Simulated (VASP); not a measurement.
Crystal: Li2Se.

```
Se Li
1.0
     0.00000    3.00250    3.00250
     3.00250    0.00000    3.00250
     3.00250    3.00250    0.00000
Se Li
1 2
Direct
  0.00000 0.00000 0.00000
  0.75000 0.75000 0.75000
  0.25000 0.25000 0.25000
```

| Item | Value |
| --- | --- |
| Program | VASP 6.6.1 |
| Task | relaxation of cell and atoms |
| Functional | BLYP |
| Potentials or basis | VASP PAW PBE potentials, release 64 (Se, Li_sv) |
| Cutoff | 600 eV |
| k mesh | 8 × 8 × 8 |
| Occupations | fermi-dirac, width 0.05 eV |
| Spin | no spin polarisation |

At the start: pressure 1.2 GPa; volume 18.05 Å³/atom.

Question: How do energy, volume and symmetry change on relaxing?

Answer: Over 3 steps the energy falls by 2.6 meV/atom and the volume is 18.68 Å³/atom (+3.5 %); space group Fm-3m (No. 225, to 0.05 Å).

The path:
```tsv
step	energy change (eV)	largest force (eV/Å)	pressure (GPa)	volume (Å³)
1	0.0000	0.0000	1.23	54.14
2	-0.0061	0.0000	0.54	55.23
3	-0.0077	0.0000	0.07	56.04
```

Final structure:
```xyz
3
Lattice="0.0000 3.0372 3.0372 3.0372 0.0000 3.0372 3.0372 3.0372 0.0000" Properties=species:S:1:pos:R:3 pbc="T T T"
Se    0.0000    0.0000    0.0000
Li    4.5558    4.5558    4.5558
Li    1.5186    1.5186    1.5186
```

Caveat: the cutoff is under 1.25 times the usual one of these potentials, so pressure, stress and relaxed cells hold a basis-set (Pulay) error; the PAW data sets were made with another functional, which shifts forces and pressure a little.

Run time: the BLYP cell relaxation behind this (3 atoms in its input) took 68 s (wall time) on one MPI rank of Intel Xeon Platinum 8375C (Ice Lake). Launch command: `mpirun -np 1 vasp_std > vasp.out`. The host was shared, so the time is rough.
